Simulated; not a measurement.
**LuP5**

Level of theory: DFT, PBE, scalar-relativistic, no spin polarisation; plane waves to 420 eV with PAW datasets, Γ-centred 6×4×6 mesh, 0.05 eV Gaussian smearing; PAW files: the program's generated set soft_2.

```cif
data_structure
_symmetry_space_group_name_H-M 'P2_1/m'
_symmetry_Int_Tables_number 11
_cell_length_a 4.9068
_cell_length_b 9.3242
_cell_length_c 5.2967
_cell_angle_alpha 90.000
_cell_angle_beta 102.398
_cell_angle_gamma 90.000
_cell_volume 236.68
loop_
_atom_site_label
_atom_site_type_symbol
_atom_site_symmetry_multiplicity
_atom_site_Wyckoff_symbol
_atom_site_fract_x
_atom_site_fract_y
_atom_site_fract_z
_atom_site_occupancy
Lu1 Lu 2 e 0.00074 0.75000 0.34582 1
P1 P 2 e 0.26784 0.75000 0.88814 1
P2 P 4 f 0.61684 0.59401 0.95745 1
P3 P 4 f 0.71852 0.52794 0.59410 1
```

The chain of runs began from a structure of the Materials Project database, expanded in volume; all values here are this work's own. Such entries can be computed or ordered models and not known phases.

The cell above was scaled in volume, and shape and atoms were relaxed at each volume within its symmetry. Energies are counted from the cell above.

```tsv
V (Å³/atom)	ΔE (meV/atom)	P (GPa)	gap on the mesh (eV)
18.64	13.1	4.0	0.11
18.93	6.8	2.8	0.13
19.33	1.6	1.3	0.16
19.72	0.0	0.0	0.18
20.12	?	?	?
20.51	6.1	-2.4	0.21
21.10	17.7	-3.9	0.22
21.70	34.4	-5.1	0.24
```

Problem. Fill in the withheld row.

Solution. ΔE (meV/atom): 1.6, P (GPa): -1.2, gap on the mesh (eV): 0.20.

Problem. What do the points give for the equilibrium volume, the bulk modulus and its pressure derivative (third-order Birch–Murnaghan)?

Solution. V0 = 19.72 Å³/atom, B0 = 65 GPa, B0′ = 3.8.

B0·V0 = 64.8 GPa × 19.72 Å³ = 7.98 eV/atom sets the scale: near the minimum ΔE ≈ ½ B0 V0 x², with x = V/V0 − 1, and a pressure of 0.6 GPa squeezes the volume by about 1 %. At the ends of the curve: x = −5.5 % predicts 12.0 meV/atom and the run gives 13.1; x = +10.0 % predicts 40.1 meV/atom and the run gives 34.4. Compression costs more and expansion less than the parabola says, since the crystal stiffens as it shrinks; B0′ measures that.

These numbers lack spin–orbit coupling.

Wall times with 12 atoms in the input, where recorded: PBE fixed-volume relaxation (7 runs), 97 s to 1.9 min each; PBE single point, 1.7 min. They ran on 4 threads of Arm Neoverse V1. Launch command: `dft run input.yaml --threads 4 --pin off --max-ram 8192MiB --backend cpu --events-out ev --progress --plain --runs-dir out`. The times give a sense of scale, and aren't a controlled comparison. The hosts were shared, so the times are rough. The program was a development build.
